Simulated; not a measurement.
# MnBr2 (P-3m1): a series of runs

One crystal, MnBr2, is run at these levels: LDA, PBE; tasks: band structure.

Program: an electronic-structure code. These are calculated values, not measurements. Logs are shortened: lines on timing, memory, paths and dates and some standing lists are left out, and cuts for length are marked.

**1. Starting point**

It takes space group P-3m1 (No. 164, trigonal). The conventional cell has a = 3.820 Å, b = 3.820 Å, c = 6.190 Å, α = 90.00°, β = 90.00°, γ = 120.00°. Br (site symmetry 3m) has 3 Mn at 2.69 Å as nearest neighbours. Around Mn (site symmetry -3m) lie 6 Br at 2.69 Å.

**2. Band structure, LDA, collinear spin, ferromagnetic start**

input.yaml reads:

```yaml
crystal:
  lattice:
    - [3.82, 0.0, 0.0]
    - [-1.91, 3.3082170425, 0.0]
    - [0.0, 0.0, 6.19]
  atoms:
    - { symbol: Br, position: [0.6666666667, 0.3333333333, 0.75] }
    - { symbol: Br, position: [0.3333333333, 0.6666666667, 0.25] }
    - { symbol: Mn, position: [0.0, 0.0, 0.0], spin: 4.0 }
hamiltonian:
  xc: lda
  pseudopotentials: { kind: paw }
magnetization:
  spin_polarized: true
kpoints:
  mp_grid: { grid: [8, 8, 5] }
  band_path:
    path:
      - [[0.0, 0.0, 0.0], [0.5, 0.0, 0.0], [0.3333333333, 0.3333333333, 0.0], [0.0, 0.0, 0.0], [0.0, 0.0, 0.5], [0.5, 0.0, 0.5], [0.3333333333, 0.3333333333, 0.5], [0.0, 0.0, 0.5]]
      - [[0.5, 0.0, 0.5], [0.5, 0.0, 0.0]]
      - [[0.3333333333, 0.3333333333, 0.0], [0.3333333333, 0.3333333333, 0.5]]
    npoints: 14
scf:
  occupations: { method: fermi_dirac, width: 0.05 }
  n_extra_bands: 7
output:
  forces: true
  stress: true
  eigenvalues: true
  fatbands: true
```

Potentials or basis: built-in PAW.

Launch:

```console
dft run input.yaml --threads 2 --pin off --max-ram 5632MiB --backend cpu --events-out ev --progress --plain --runs-dir out
```

The program printed:

```text
Warning: RAYON_NUM_THREADS=2 ignored (pool sized by the plan → 2); use --threads N
scf.n_extra_bands = 7 over 15 filled bands (N_el = 29.0): the run solves 22 bands
Engine: dft, x86_64-unknown-linux-gnu
Pseudopotentials: kind: paw
Pseudopotential: Br, paw, valence charge 7, recommended cutoff 420 eV (normal), Br.paw
Pseudopotential: Mn, paw, valence charge 15, recommended cutoff 420 eV (normal), Mn.paw
Functional definition: SPW92
  exchange = slater_x
  correlation = pw_c
Crystal: 3 atoms, lattice volume = 78.225 Å³
Basis set: ecut = 420 eV, 1521 PW (Γ)
Bands: 22, of which v1, the nominal top of the filled ones, is band 15 counted from 1 (14 counted from 0)
Symmetry: 12 space group operations
Space group: P-3m1 (ITA 164), of the structure as read, at distance tolerance 4.3e-5 Å
Magnetic group: BNS 164.85 (UNI 1315), of the structure as read, at distance tolerance 4.3e-5 Å
k-points: 40 of 320
Non-local potential: Br, projectors of the file, l = 0: 2, l = 1: 2, l = 2: 2
Non-local potential: Mn, projectors of the file, l = 0: 3, l = 1: 2, l = 2: 3, l = 3: 1
PAW form: soft (Blöchl's): semilocal exchange-correlation on the pseudo side does not see the compensation charge
PAW frozen core: Br, regenerated for the run's functional, and the local potential with it (the file was generated under x = pbe(κ = 0.804, μ = 0.2195149727645171), c = pbe(β = 0.06672455060314922))
PAW frozen core: Mn, regenerated for the run's functional, and the local potential with it (the file was generated under x = pbe(κ = 0.804, μ = 0.2195149727645171), c = pbe(β = 0.06672455060314922))
PAW one-centre angular grid: Br, 110 points (default); XC on 64 Gauss nodes
PAW one-centre angular grid: Mn, 590 points (default); XC on 64 Gauss nodes
Initial density: superposition of atomic densities (chi_scale 0.1, normalization cell, long waves kept (reshape's long-wave potential 0.18 eV rms))
Starting moments: Σ|m| = 4 μB on 1 of 3 sites
Initial wavefunctions: pseudopotential atomic-orbital guess
Functional: x = slater, c = lda
SCF iter   1: F=—  HF=-9232.281252 eV  |F-HF|=—  |Δ(HF+E_count)|=         —  Δρ=8.95e-2 (↑7.87e-2 ↓8.95e-2)  dr2=3.43e1  dr2_m=6.23e-2  M=3.602 μB ∫|m|=3.603 μB  β_m=0.30  ethr=3.10e-3  ⟨swp⟩=6.1  Hψ=8613  notcnv=0
Mixer restart at iter 1: flushing history
preconditioner: auto → Kerker (q_TF=auto, 2.312 Å⁻¹)  [metal: Δε(μ)=0.001 eV  Ē_g=9.445 eV  σ=0.050 eV  W_gap=0.01  n_scr=22 (ndim 8)  ℏωp=19.2 eV  f_vac=0.023  D(μ)=7.46/eV (n_scr^D=98)]
spin=Collinear: Kerker preconditioning applied to the charge; magnetization (m = ρ↑ − ρ↓) channel mixes plain (no charge-response kernel on spin).
SCF iter   2: F=—  HF=-9231.522692 eV  |F-HF|=—  |Δ(HF+E_count)|=   7.59e-1  Δρ=4.43e-2 (↑4.43e-2 ↓2.41e-2)  dr2=4.38e0  dr2_m=6.24e-1  M=4.978 μB ∫|m|=4.979 μB  β_m=0.34  ethr=3.10e-3  ⟨swp⟩=3.1  Hψ=4506  notcnv=0  defer=102
preconditioner: auto → Resta (q_TF=auto, 2.312 Å⁻¹)  ε∞=4.7  [insulator: Δε(μ)=0.169 eV  Ē_g=9.937 eV  σ=0.050 eV  W_gap=0.67  n_scr=22 (ndim 8)  ℏωp=19.2 eV  f_vac=0.015  D(μ)=0.41/eV (n_scr^D=0)  ε∞_Penn≈4.7]
spin=Collinear: Resta preconditioning applied to the charge; magnetization (m = ρ↑ − ρ↓) channel mixes plain (no charge-response kernel on spin).
SCF iter   3: F=—  HF=-9230.844108 eV  |F-HF|=—  |Δ(HF+E_count)|=   6.79e-1  Δρ=2.36e-2 (↑2.36e-2 ↓1.91e-2)  dr2=1.17e0  dr2_m=2.59e-1  M=5.000 μB ∫|m|=5.001 μB  β_m=0.54  ethr=3.10e-3  ⟨swp⟩=2.4  Hψ=3007  notcnv=0  defer=144
SCF iter   4: F=—  HF=-9230.453714 eV  |F-HF|=—  |Δ(HF+E_count)|=   3.90e-1  Δρ=9.47e-3 (↑3.11e-3 ↓9.47e-3)  dr2=7.01e-2  dr2_m=1.62e-2  M=5.000 μB ∫|m|=5.001 μB  β_m=0.74  ethr=3.10e-3  ⟨swp⟩=2.9  Hψ=3198  notcnv=0  defer=144
SCF iter   5: F=—  HF=-9230.494623 eV  |F-HF|=—  |Δ(HF+E_count)|=         —  Δρ=4.77e-3 (↑1.03e-3 ↓4.77e-3)  dr2=2.72e-2  dr2_m=3.03e-3  M=5.000 μB ∫|m|=5.001 μB  β_m=0.74  ethr=2.42e-4  ⟨swp⟩=2.5  Hψ=3097  notcnv=0  defer=146
Mixer restart at iter 5: flushing history
SCF iter   6: F=—  HF=-9230.496650 eV  |F-HF|=—  |Δ(HF+E_count)|=   2.03e-3  Δρ=3.74e-3 (↑3.74e-3 ↓6.63e-4)  dr2=5.12e-3  dr2_m=2.77e-3  M=5.000 μB ∫|m|=5.001 μB  β_m=0.68  ethr=9.37e-5  ⟨swp⟩=2.1  Hψ=3312  notcnv=0  defer=146
SCF iter   7: F=—  HF=-9230.492919 eV  |F-HF|=—  |Δ(HF+E_count)|=   3.73e-3  Δρ=8.66e-4 (↑2.14e-4 ↓8.66e-4)  dr2=9.24e-4  dr2_m=1.07e-4  M=5.000 μB ∫|m|=5.001 μB  β_m=0.71  ethr=1.77e-5  ⟨swp⟩=2.0  Hψ=3652  notcnv=0  defer=146
SCF iter   8: F=—  HF=-9230.492768 eV  |F-HF|=—  |Δ(HF+E_count)|=   1.51e-4  Δρ=1.43e-4 (↑1.43e-4 ↓1.22e-4)  dr2=3.41e-5  dr2_m=7.47e-6  M=5.000 μB ∫|m|=5.001 μB  β_m=0.85  ethr=3.19e-6  ⟨swp⟩=2.0  Hψ=2320  notcnv=0  defer=146
SCF iter   9: F=—  HF=-9230.492789 eV  |F-HF|=—  |Δ(HF+E_count)|=   2.14e-5  Δρ=5.14e-5 (↑2.96e-5 ↓5.14e-5)  dr2=5.50e-6  dr2_m=5.45e-7  M=5.000 μB ∫|m|=5.001 μB  β_m=0.93  ethr=1.17e-7  ⟨swp⟩=2.2  Hψ=2425  notcnv=0  defer=146
SCF iter  10: F=—  HF=-9230.492791 eV  |F-HF|=—  |Δ(HF+E_count)|=   1.82e-6  Δρ=9.63e-6 (↑5.86e-6 ↓9.63e-6)  dr2=2.48e-7  dr2_m=5.70e-9  M=5.000 μB ∫|m|=5.001 μB  β_m=0.96  ethr=1.90e-8  ⟨swp⟩=2.5  Hψ=2465  notcnv=0  defer=146
SCF iter  11: F=-9230.492791 eV  HF=-9230.492791 eV  |F-HF|=1.34e-9  |Δ(HF+E_count)|=   6.99e-8  Δρ=9.17e-7 (↑8.61e-7 ↓9.17e-7)  dr2=4.36e-9  dr2_m=8.77e-11  M=5.000 μB ∫|m|=5.001 μB  ethr=3.45e-10  ⟨swp⟩=10.1  Hψ=9731  notcnv=0
SCF 1 converged in 11 iterations: F = -9230.492791 eV  dr2 = 4.36e-9
NSCF: frozen V_eff on 129 k-points
SCF converged after 11 iterations
Magnetization: 5.0000 μB (17.0000 up, 12.0000 down)
Absolute magnetization: 5.0001 μB (∫|ρ↑−ρ↓|, with the PAW one-centre terms)
Spin contamination: 0.0060 ħ² per cell (⟨S²⟩ above its minimum at these occupations)
Per-site moments (μB) at R_I (Å): [(0.12164667816820342, 1.111370968972526), (0.12164667816820318, 1.111370968972526), (4.383201621811269, 1.111370968972526)]
Free energy (F): -9230.492791 eV
Harris-Foulkes:  -9230.492791 eV  (|F-HF|=1.34e-9)
Internal energy: -9230.492790 eV  (E = F + TS)
E sigma→0 (E₀):  -9230.492790 eV
Entropy (-TS):   -0.000001 eV (-0.000 meV/atom)
Fermi energy:    5.546765 eV
--- Per-component energies (eV) ---
  E_band       = -398.981621
  E_kinetic    = 565.364661
  E_local      = -3583.113274  (includes V_loc(G=0)·N_el)
  E_nonlocal   = 401.246979
  E_hartree    = 1450.632477
  E_xc         = -630.945480
  E_vxc        = -349.346530  (∫ρ·V_xc dr)
  E_paw        = -5571.466657  (= ΣΔE_a)
  E_vpaw       = -334.397122  (= ΣTr[D̂ρ^β])
  E_aug_tail   = -0.000011  (compensation charges beyond the density's cutoff)
  E_ewald      = -1863.008460
  E_core_change = 0.796976  (= ΣΔE_core)
  E_smearing   = -0.000001  (= −TS)
  E_closure    = -0.000000  (closes the sum)
  Σ components = -9230.492791   (vs F -9230.492791, Δ=0.00e0)
--- Forces (eV/Å), atoms counted from 1 ---
  atom   1  Br     0.00000000     0.00000000     0.54615034
  atom   2  Br    -0.00000000    -0.00000000    -0.54615034
  atom   3  Mn    -0.00000000     0.00000000     0.00000000
  max |Σ_I F_I| component: 1.11e-16 eV/Å
--- Stress (GPa, compression-positive) ---
       -3.448224       0.000000       0.000000
        0.000000      -3.448224       0.000000
        0.000000       0.000000      -3.691735
  P = ⅓ Tr σ = -3.5294 GPa (-35.294 kbar)
--- Band table (eV; the first three rows and the last of 80) ---
  k-point 0 ↑: bands = ["-75.3857", "-44.4919", "-44.4919", "-44.4879", "-10.3557", "-9.6595", "-0.2689", "1.3874", "1.3874", "2.7468", "2.7468", "3.0021", "3.5052", "3.5052", "3.6399", "4.8818", "4.8818", "7.5197", "9.4157", "12.6856", "12.6856", "14.7926"]
  k-point 1 ↑: bands = ["-75.3857", "-44.4919", "-44.4919", "-44.4879", "-10.3064", "-9.7231", "-0.0619", "1.3976", "1.3976", "2.7460", "2.7460", "2.8707", "3.2909", "3.4582", "3.4582", "4.9309", "4.9309", "8.0263", "9.4608", "12.6081", "12.6081", "14.4317"]
  k-point 2 ↑: bands = ["-75.3857", "-44.4919", "-44.4919", "-44.4879", "-10.1916", "-9.8608", "0.4058", "1.4147", "1.4147", "2.2165", "2.7447", "2.7447", "3.1366", "3.3868", "3.3868", "5.0056", "5.0056", "8.8876", "9.4577", "12.4929", "12.4929", "13.7389"]
  k-point 39 ↓: bands = ["-70.7711", "-40.0027", "-40.0012", "-39.9886", "-9.4334", "-9.4135", "0.6584", "0.9403", "1.3969", "1.8627", "2.7008", "2.7844", "6.6180", "6.8741", "6.8982", "7.5891", "7.7740", "10.6306", "11.3539", "11.9551", "13.0749", "13.9028"]
```

It took 18 s on 2 threads of AMD EPYC 7R43 (Zen 3), shared host; peak memory 0.49 GiB.

What came out:

```yaml
Free_energy: -9230.4928 eV
Pressure: -3.5 GPa
Largest_force: 0.546 eV/Å
Band_gap_on_the_k_mesh: 1.10 eV, indirect (least direct gap 1.17 eV)
Band_gap_along_the_path: 1.09 eV, indirect (least direct gap 1.17 eV)
Net_moment: 5.00 μB per cell
Absolute_moment: 5.00 μB per cell
Site_moments: Br +0.12; Mn +4.38 μB
```

Forces in eV/Å, atoms in the order of the input:
```
Br   0.000  0.000  0.546
Br   0.000  0.000 -0.546
Mn   0.000  0.000  0.000
```

Levels at the corners of the path, in eV from the valence-band top:
Spin up:
| point | band 14 | band 15 | band 16 | band 17 | band 18 | band 19 | band 20 | band 21 |
| --- | --- | --- | --- | --- | --- | --- | --- | --- |
| Γ | -1.51 | -1.38 | -0.14 | -0.14 | 2.50 | 4.40 | 7.67 | 7.67 |
| M | -2.03 | -1.86 | -0.40 | -0.08 | 4.01 | 5.07 | 6.38 | 7.60 |
| K | -1.71 | -1.71 | -0.79 | -0.79 | 4.06 | 7.27 | 7.27 | 7.79 |
| Γ | -1.51 | -1.38 | -0.14 | -0.14 | 2.50 | 4.40 | 7.67 | 7.67 |
| A | -1.64 | -1.64 | 0.00 | 0.00 | 4.08 | 4.38 | 7.46 | 7.46 |
| L | -2.03 | -1.88 | -0.33 | -0.26 | 3.61 | 4.76 | 6.60 | 7.47 |
| H | -1.85 | -1.85 | -0.24 | -0.24 | 4.99 | 5.88 | 5.88 | 7.77 |
| A | -1.64 | -1.64 | 0.00 | 0.00 | 4.08 | 4.38 | 7.46 | 7.46 |
| L | -2.03 | -1.88 | -0.33 | -0.26 | 3.61 | 4.76 | 6.60 | 7.47 |
| M | -2.03 | -1.86 | -0.40 | -0.08 | 4.01 | 5.07 | 6.38 | 7.60 |
| K | -1.71 | -1.71 | -0.79 | -0.79 | 4.06 | 7.27 | 7.27 | 7.79 |
| H | -1.85 | -1.85 | -0.24 | -0.24 | 4.99 | 5.88 | 5.88 | 7.77 |
Spin down:
```tsv
point	band 10	band 11	band 12	band 13	band 14	band 15
Γ	-1.33	-1.33	-1.21	1.46	1.46	1.57
M	-2.60	-2.51	-2.30	1.09	1.93	1.99
K	-2.90	-2.78	-2.78	1.69	1.89	1.89
Γ	-1.33	-1.33	-1.21	1.46	1.46	1.57
A	-2.29	-1.47	-1.47	1.45	1.45	1.58
L	-2.52	-2.27	-2.21	1.10	1.92	1.99
H	-3.35	-2.23	-2.23	1.72	1.82	1.82
A	-2.29	-1.47	-1.47	1.45	1.45	1.58
L	-2.52	-2.27	-2.21	1.10	1.92	1.99
M	-2.60	-2.51	-2.30	1.09	1.93	1.99
K	-2.90	-2.78	-2.78	1.69	1.89	1.89
H	-3.35	-2.23	-2.23	1.72	1.82	1.82
```

Caveat: the cell's inner coordinates are idealised or old, which leaves forces on the atoms; the PAW data sets come from PBE, with cores solved anew for the run's functional, which leaves a small shift of forces and pressure.

**3. Band structure, PBE, collinear spin, ferromagnetic start**

Changes to input.yaml since step 2:

```diff
@@ -10,3 +10,3 @@
 hamiltonian:
-  xc: lda
+  xc: pbe
   pseudopotentials: { kind: paw }
@@ -29,2 +29,2 @@
   eigenvalues: true
-  fatbands: true
+  fatbands: false
```

Potentials or basis: built-in PAW.

Launch:

```console
dft run input.yaml --threads 2 --pin off --max-ram 5632MiB --backend cpu --events-out ev --progress --plain --runs-dir out
```

The program printed:

```text
Warning: RAYON_NUM_THREADS=2 ignored (pool sized by the plan → 2); use --threads N
scf.n_extra_bands = 7 over 15 filled bands (N_el = 29.0): the run solves 22 bands
[... 4 set-up lines as earlier in the session ...]
Functional definition: PBE
  parameter kappa = 0.804
  parameter beta = 0.06672455060314922
  exchange = pbe_x(kappa = kappa, mu = beta*pi^2/3)
  correlation = pbe_c(beta = beta)
Crystal: 3 atoms, lattice volume = 78.225 Å³
Basis set: ecut = 420 eV, 1521 PW (Γ), exchange–correlation on 54×54×90 points (8 copies of the dense FFT grid, shifted against one another)
Bands: 22, of which v1, the nominal top of the filled ones, is band 15 counted from 1 (14 counted from 0)
[... 2 set-up lines as earlier in the session ...]
Magnetic group: BNS 164.85 (UNI 1315), of the structure as read, at distance tolerance 4.3e-5 Å
k-points: 40 of 320
[... 6 set-up lines as earlier in the session ...]
Starting moments: Σ|m| = 4 μB on 1 of 3 sites
[... 15 lines left out ...]
SCF iter   8: F=—  HF=-9467.512342 eV  |F-HF|=—  |Δ(HF+E_count)|=   2.10e-4  Δρ=1.54e-4 (↑1.54e-4 ↓1.45e-4)  dr2=6.89e-5  dr2_m=6.89e-6  M=5.000 μB ∫|m|=5.001 μB  β_m=0.86  ethr=2.89e-6  ⟨swp⟩=2.2  Hψ=2611  notcnv=0  defer=158
SCF iter   9: F=—  HF=-9467.512456 eV  |F-HF|=—  |Δ(HF+E_count)|=   1.14e-4  Δρ=7.55e-5 (↑3.96e-5 ↓7.55e-5)  dr2=1.32e-5  dr2_m=5.12e-7  M=5.000 μB ∫|m|=5.001 μB  β_m=0.93  ethr=2.37e-7  ⟨swp⟩=2.0  Hψ=2444  notcnv=0  defer=158
SCF iter  10: F=—  HF=-9467.512473 eV  |F-HF|=—  |Δ(HF+E_count)|=   1.70e-5  Δρ=1.09e-5 (↑9.50e-6 ↓1.09e-5)  dr2=3.80e-7  dr2_m=2.36e-9  M=5.000 μB ∫|m|=5.001 μB  β_m=0.96  ethr=4.54e-8  ⟨swp⟩=2.0  Hψ=2546  notcnv=0  defer=158
SCF iter  11: F=—  HF=-9467.512474 eV  |F-HF|=—  |Δ(HF+E_count)|=   6.42e-7  Δρ=1.86e-6 (↑1.34e-6 ↓1.86e-6)  dr2=1.29e-8  dr2_m=1.57e-10  M=5.000 μB ∫|m|=5.001 μB  β_m=0.98  ethr=1.31e-9  ⟨swp⟩=2.4  Hψ=2733  notcnv=0  defer=158
SCF iter  12: F=-9467.512474 eV  HF=-9467.512474 eV  |F-HF|=5.51e-10  |Δ(HF+E_count)|=   2.97e-8  Δρ=7.75e-7 (↑3.12e-7 ↓7.75e-7)  dr2=1.67e-9  dr2_m=9.42e-11  M=5.000 μB ∫|m|=5.001 μB  ethr=4.46e-11  ⟨swp⟩=9.0  Hψ=8949  notcnv=0
SCF 1 converged in 12 iterations: F = -9467.512474 eV  dr2 = 1.67e-9
NSCF: frozen V_eff on 129 k-points
SCF converged after 12 iterations
Magnetization: 5.0000 μB (17.0000 up, 12.0000 down)
Absolute magnetization: 5.0001 μB (∫|ρ↑−ρ↓|, with the PAW one-centre terms)
Spin contamination: 0.0077 ħ² per cell (⟨S²⟩ above its minimum at these occupations)
Per-site moments (μB) at R_I (Å): [(0.11238487340606107, 1.111370968972526), (0.11238487340606067, 1.111370968972526), (4.423609582782568, 1.111370968972526)]
Free energy (F): -9467.512474 eV
Harris-Foulkes:  -9467.512474 eV  (|F-HF|=5.51e-10)
Internal energy: -9467.512474 eV  (E = F + TS)
E sigma→0 (E₀):  -9467.512474 eV
Entropy (-TS):   -0.000000 eV (-0.000 meV/atom)
Fermi energy:    5.962899 eV
--- Per-component energies (eV) ---
  E_band       = -393.464011
  E_kinetic    = 564.877931
  E_local      = -3576.371594  (includes V_loc(G=0)·N_el)
  E_nonlocal   = 395.033526
  E_hartree    = 1452.551593
  E_xc         = -638.789348
  E_vxc        = -347.448892  (∫ρ·V_xc dr)
  E_paw        = -5801.806112  (= ΣΔE_a)
  E_vpaw       = -334.660211  (= ΣTr[D̂ρ^β])
  E_aug_tail   = -0.000010  (compensation charges beyond the density's cutoff)
  E_ewald      = -1863.008460
  E_smearing   = -0.000000  (= −TS)
  E_closure    = -0.000000  (closes the sum)
  Σ components = -9467.512474   (vs F -9467.512474, Δ=0.00e0)
--- Forces (eV/Å), atoms counted from 1 ---
  atom   1  Br     0.00000000     0.00000000     0.22140459
  atom   2  Br     0.00000000    -0.00000000    -0.22140459
  atom   3  Mn    -0.00000000     0.00000000     0.00000000
  max |Σ_I F_I| component: 2.78e-17 eV/Å
--- Stress (GPa, compression-positive) ---
        1.329524       0.000000       0.000000
        0.000000       1.329524       0.000000
        0.000000       0.000000       0.925608
  P = ⅓ Tr σ = 1.1949 GPa (11.949 kbar)
--- Band table (eV; the first three rows and the last of 80) ---
  k-point 0 ↑: bands = ["-75.8700", "-44.6256", "-44.6256", "-44.6234", "-9.9905", "-9.2975", "0.0829", "1.6588", "1.6588", "2.9573", "2.9573", "3.2214", "3.8089", "3.8089", "3.9396", "5.1328", "5.1328", "8.0744", "9.9215", "13.0827", "13.0827", "15.1826"]
  k-point 1 ↑: bands = ["-75.8700", "-44.6256", "-44.6256", "-44.6234", "-9.9417", "-9.3605", "0.2852", "1.6686", "1.6686", "2.9565", "2.9565", "3.1269", "3.5810", "3.7625", "3.7625", "5.1811", "5.1811", "8.5521", "9.9657", "13.0065", "13.0065", "14.8603"]
  k-point 2 ↑: bands = ["-75.8701", "-44.6256", "-44.6256", "-44.6234", "-9.8283", "-9.4965", "0.7369", "1.6848", "1.6848", "2.5681", "2.9553", "2.9553", "3.3682", "3.6920", "3.6920", "5.2544", "5.2544", "9.3676", "9.9715", "12.8932", "12.8932", "14.3376"]
  k-point 39 ↓: bands = ["-71.0261", "-39.8787", "-39.8773", "-39.8655", "-9.0953", "-9.0750", "0.9983", "1.2600", "1.7170", "2.1714", "2.9941", "3.0758", "7.2053", "7.4667", "7.4876", "8.0517", "8.2325", "11.2315", "11.8687", "12.4624", "13.6299", "14.4094"]
```

bands.tsv:

```text
[... 150 lines left out ...]
6.711473	-81.832771	-50.591055	-50.591055	-50.585708	-15.168371	-15.168371	-5.103900	-5.058340	-5.058340	-4.184969	-3.964161	-3.964161	-2.817835	-2.578542	-2.578542	-0.936512	-0.936512	4.402242	5.403707	5.403707	7.448234	8.044864	-76.989012	-45.840957	-45.840957	-45.828367	-15.038850	-15.038850	-4.663613	-4.663613	-4.625827	-3.978746	-2.882127	-2.882127	1.374555	1.464064	1.464064	2.209035	2.209035	5.712390	6.000196	6.000196	7.529500	8.934734
```

Wall time 14 s (2 threads of AMD EPYC 7R43 (Zen 3), shared host); peak memory 0.5 GiB.

What came out:

* Free energy: -9467.5125 eV
* Pressure: 1.2 GPa
* Largest force: 0.221 eV/Å
* Band gap on the k mesh: 1.43 eV, indirect (least direct gap 1.50 eV)
* Band gap along the path: 1.42 eV, indirect (least direct gap 1.50 eV)
* Net moment: 5.00 μB per cell
* Absolute moment: 5.00 μB per cell
* Site moments: Br +0.11; Mn +4.42 μB

Forces on the atoms (eV/Å):
```
Br   0.000  0.000  0.221
Br   0.000  0.000 -0.221
Mn   0.000  0.000  0.000
```

Stress tensor (GPa, compression positive):
```
1.33 0.00 0.00
0.00 1.33 0.00
0.00 0.00 0.93
```

Levels at the corners of the path, in eV from the valence-band top:
Spin up:
| point | band 14 | band 15 | band 16 | band 17 | band 18 | band 19 | band 20 | band 21 |
| --- | --- | --- | --- | --- | --- | --- | --- | --- |
| Γ | -1.46 | -1.33 | -0.13 | -0.13 | 2.81 | 4.66 | 7.82 | 7.82 |
| M | -2.08 | -1.90 | -0.39 | -0.08 | 4.17 | 5.32 | 6.64 | 7.76 |
| K | -1.74 | -1.74 | -0.78 | -0.78 | 4.23 | 7.43 | 7.43 | 8.09 |
| Γ | -1.46 | -1.33 | -0.13 | -0.13 | 2.81 | 4.66 | 7.82 | 7.82 |
| A | -1.59 | -1.59 | 0.00 | 0.00 | 4.29 | 4.66 | 7.61 | 7.61 |
| L | -2.08 | -1.92 | -0.33 | -0.26 | 3.79 | 5.02 | 6.82 | 7.62 |
| H | -1.88 | -1.88 | -0.24 | -0.24 | 5.10 | 6.10 | 6.10 | 8.14 |
| A | -1.59 | -1.59 | 0.00 | 0.00 | 4.29 | 4.66 | 7.61 | 7.61 |
| L | -2.08 | -1.92 | -0.33 | -0.26 | 3.79 | 5.02 | 6.82 | 7.62 |
| M | -2.08 | -1.90 | -0.39 | -0.08 | 4.17 | 5.32 | 6.64 | 7.76 |
| K | -1.74 | -1.74 | -0.78 | -0.78 | 4.23 | 7.43 | 7.43 | 8.09 |
| H | -1.88 | -1.88 | -0.24 | -0.24 | 5.10 | 6.10 | 6.10 | 8.14 |
Spin down:
```
point  band 10  band 11  band 12  band 13  band 14  band 15
    Γ    -1.32    -1.32    -1.20     1.80     1.80     1.91
    M    -2.53    -2.48    -2.26     1.42     2.26     2.34
    K    -2.86    -2.73    -2.73     2.04     2.22     2.22
    Γ    -1.32    -1.32    -1.20     1.80     1.80     1.91
    A    -2.24    -1.45    -1.45     1.79     1.79     1.93
    L    -2.46    -2.24    -2.18     1.44     2.26     2.34
    H    -3.28    -2.19    -2.19     2.07     2.16     2.16
    A    -2.24    -1.45    -1.45     1.79     1.79     1.93
    L    -2.46    -2.24    -2.18     1.44     2.26     2.34
    M    -2.53    -2.48    -2.26     1.42     2.26     2.34
    K    -2.86    -2.73    -2.73     2.04     2.22     2.22
    H    -3.28    -2.19    -2.19     2.07     2.16     2.16
```

Caveat: the cell's inner coordinates are idealised or old, which leaves forces on the atoms; this functional lacks dispersion, which binds the layers, so the pressure and a relaxed spacing across them are unreliable.
